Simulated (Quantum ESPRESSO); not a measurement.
**MnRh: phonons with LDA**

Crystal: MnRh.

```
Rh Mn
1.0
     3.04400    0.00000    0.00000
     0.00000    3.04400    0.00000
     0.00000    0.00000    3.04400
Rh Mn
1 1
Cartesian
  1.5220 1.5220 1.5220
  0.0000 0.0000 0.0000
```

- Program: Quantum ESPRESSO 7.5
- Task: phonons
- Functional: LDA
- Potentials or basis: GBRV 1.5 LDA
- Cutoff: 612 eV
- Density cutoff: 4898 eV
- k mesh: 9 × 9 × 9
- Occupations: methfessel-paxton, width 0.2 eV
- Spin: collinear spin, ferromagnetic start
- Starting moments: [0.6, 4.0] μB
- Form of the LDA correlation: PZ81
- Mixing beta: 0.3
- Most SCF iterations: 120
- SCF threshold: 4e-10 Ry

* Relaxed volume: 12.89 Å³/atom
* Relaxed cell: a = 2.954 Å, b = 2.954 Å, c = 2.954 Å, α = 90.00°, β = 90.00°, γ = 90.00°
* Space group after relaxing (to 0.05 Å): Pm-3m (No. 221)
* Pressure after relaxing: 0.0 GPa
* Band gap on the k mesh: none (metal or under the smearing width)
* Net moment: 3.93 μB per cell
* Absolute moment: 3.95 μB per cell
* Site moments: Rh +0.59; Mn +3.20 μB
* Valence electrons inside the program's atomic spheres: Rh 13.03; Mn 13.49
* Highest phonon frequency at Γ: 240 cm⁻¹

Step by step:
```csv
step,energy change (eV),largest force (eV/Å),pressure (GPa),volume (Å³)
1,0.0000,0.0000,-16.46,28.21
2,-0.1347,0.0000,-1.15,25.90
3,-0.1351,0.0000,0.21,25.75
4,-0.1351,0.0000,0.00,25.77
5,-0.1351,0.0000,0.00,25.77
```

Final structure:
```xyz
2
Lattice="2.9538 0.0000 0.0000 0.0000 2.9538 0.0000 0.0000 0.0000 2.9538" Properties=species:S:1:pos:R:3 pbc="T T T"
Rh    1.4769    1.4769    1.4769
Mn    0.0000    0.0000    0.0000
```

Levels at points of the mesh, in eV from the Fermi level:
Spin up:
```
           k point  band 13  band 14  band 15  band 16  band 17  band 18  band 19  band 20  band 21  band 22
(0.00, 0.00, 0.00)    -2.96    -1.07    -1.07     0.36     0.36     0.36     8.94     8.94     8.94    16.72
```
Spin down:
| k point | band 11 | band 12 | band 13 | band 14 | band 15 | band 16 |
| --- | --- | --- | --- | --- | --- | --- |
| (0.00, 0.00, 0.00) | -1.83 | -1.83 | -1.83 | 1.26 | 1.26 | 2.49 |

Phonon frequencies in cm⁻¹ (negative: imaginary):
| q point | frequencies |
| --- | --- |
| (0.000, 0.000, 0.000) | -8 -8 -8 240 240 240 |

Optical modes at Γ, degenerate ones joined:
```tsv
cm⁻¹	components	symmetry	active in
240	3	T1u	IR
```

It took 8.6 min on 1 thread of Arm Neoverse V2, on a shared host, peak memory 0.17 GiB.

Caveat: the mesh is thin for the phonons of a metal.
